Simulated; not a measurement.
Start of a relaxation, OH put at a hollow Li-Li-Li site (Li, R-3m (No. 166), (0 0 1) face):

```yaml
crystal:
  lattice:
    - [3.05692, 0.00000, 0.00000]
    - [-1.52846, 2.64737, 0.00000]
    - [0.00000, 0.00000, 29.87658]
  atoms:
    - { symbol: Li, position: [0.66667, 0.33333, 0.28450] }
    - { symbol: Li, position: [0.00000, 0.00000, 0.36817] }
    - { symbol: Li, position: [0.66667, 0.33333, 0.45022] }
    - { symbol: Li, position: [0.33333, 0.66667, 0.53204] }
    - { symbol: Li, position: [0.66667, 0.33333, 0.61086] }
    - { symbol: O, position: [0.00000, 0.00000, 0.63831] }
    - { symbol: H, position: [0.98481, 0.86222, 0.66776] }
```

The calculation used DFT PBEsol, scalar-relativistic, plane waves, PAW. Cutoff 420 eV; k points 12×12×1 on the computed 7-atom cell (Γ-centred); Gaussian smearing, width 0.10 eV; no spin polarisation. A dipole correction removes the field between periodic images along c.

Atoms 1, 2 (counted from 1) are held. The cell is fixed. Force threshold 0.03 eV/Å.

```tsv
step	E − E_final (eV)	largest force (eV/Å)
1	0.445	1.927
2	0.127	0.963
3	0.024	0.304
4	0.042	1.977
5	0.004	0.104
6	0.002	0.013
7	0.002	0.013
8	0.001	0.078
9	0.000	0.107
10	0.000	0.033
11	0.000	0.020
```

Q: What is the final structure?

A:
```yaml
crystal:
  lattice:
    - [3.05692, 0.00000, 0.00000]
    - [-1.52846, 2.64737, 0.00000]
    - [0.00000, 0.00000, 29.87658]
  atoms:
    - { symbol: Li, position: [0.66667, 0.33333, 0.28450] }
    - { symbol: Li, position: [0.00000, 0.00000, 0.36817] }
    - { symbol: Li, position: [0.66306, 0.32757, 0.44964] }
    - { symbol: Li, position: [0.32749, 0.65663, 0.52974] }
    - { symbol: Li, position: [0.67227, 0.30270, 0.63354] }
    - { symbol: O, position: [0.00399, 0.96957, 0.64574] }
    - { symbol: H, position: [0.02726, 0.96201, 0.67810] }
```

The end is the local minimum or symmetric point that this start leads to.

Spin polarisation was left out, and a magnetic state may lie lower.

The reference crystal is a form of Li, which isn't its usual structure.

Wall times: PBEsol cell relaxation (3 atoms), 53 s; PBEsol relaxation (2 runs, 5 to 7 atoms), 13 s to 5.6 min each. They ran on one thread (processor not recorded). The times give a sense of scale, and aren't a controlled comparison. The program was a development build.
